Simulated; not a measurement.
ZrS2 (P-3m1), an elastic constant from a strain scan

All numbers below come from DFT PBEsol, scalar-relativistic, plane waves, PAW. Settings: plane waves to 420 eV, k-mesh 9×9×6 (Γ-centred), Gaussian smearing 0.05 eV. No spin polarisation. Energies are free energies at this smearing, counted from the undisturbed cell; pressure is positive in compression.

Reference structure (relaxed at this level):

```
CELL_PARAMETERS angstrom
3.62783 0.00000 0.00000
-1.81392 3.14179 0.00000
0.00000 0.00000 5.88570
ATOMIC_POSITIONS crystal
Zr 0.00000 0.00000 0.00000
S 0.33333 0.66667 0.24682
S 0.66667 0.33333 0.75318
```

The cell is strained by ε times the Voigt pattern (1, 0, 0, 0, 0, 0) (xx, yy, zz, yz, xz, xy; engineering shear) with fractional coordinates fixed. The cell holds 3 atoms in V0 = 67.08 Å³. The stress column is τ = (1/V0) dE/dε, got from the stress tensor σ (compression positive) at each point as −det(1 + εP) σ : P(1 + εP)⁻¹, with P the pattern as a tensor.

| ε | ΔE (meV/atom) | τ (GPa) |
| --- | --- | --- |
| -0.1000 | 159.276 | -25.060 |
| -0.0750 | 84.948 | -17.626 |
| -0.0500 | 35.656 | -10.799 |
| -0.0250 | 8.431 | -4.964 |
| 0.0000 | 0.000 | -0.006 |
| 0.0250 | 7.504 | 4.187 |
| 0.0500 | 28.454 | 7.718 |
| 0.0750 | 60.702 | 10.677 |
| 0.0875 | 80.472 | 11.967 |
| 0.1000 | ? | ? |

Problem. Which combination of elastic constants does this scan measure, and how large is it?

Solution. For small ε, τ = τ0 + Kε with K = pᵀCp, which for this pattern is C11 in the Cartesian frame shown. The parabola through τ at ε = -0.0250, 0 and 0.0250 has slope K = 183 GPa at zero. The energies per cell, E = NΔE, of the same two points give K = 2[E(ε₊)/ε₊ − E(ε₋)/ε₋]/[(ε₊ − ε₋)V0] = 183 GPa, in agreement. These are clamped-ion values.

Problem. Predict the withheld row at ε = 0.1000 from the harmonic law, and compare.

Solution. ΔE = V0(τ0 ε + Kε²/2)/N = 127.632 meV/atom and τ = 18.30 GPa. The calculation gives 102.392 meV/atom and 13.14 GPa: the energy lies 20 % below the harmonic value, as bonds soften when stretched.

Forces appear on the atoms along this scan, and letting them relax would lower the energy and soften the response. The gap closes along the scan, which can put kinks into the curve.

Run times: 10 of the runs behind this (PBEsol single point; inputs of 3 atoms) took 5.3 to 12 s of wall time each (median 10 s), on one thread (processor not recorded). The program was a development build.
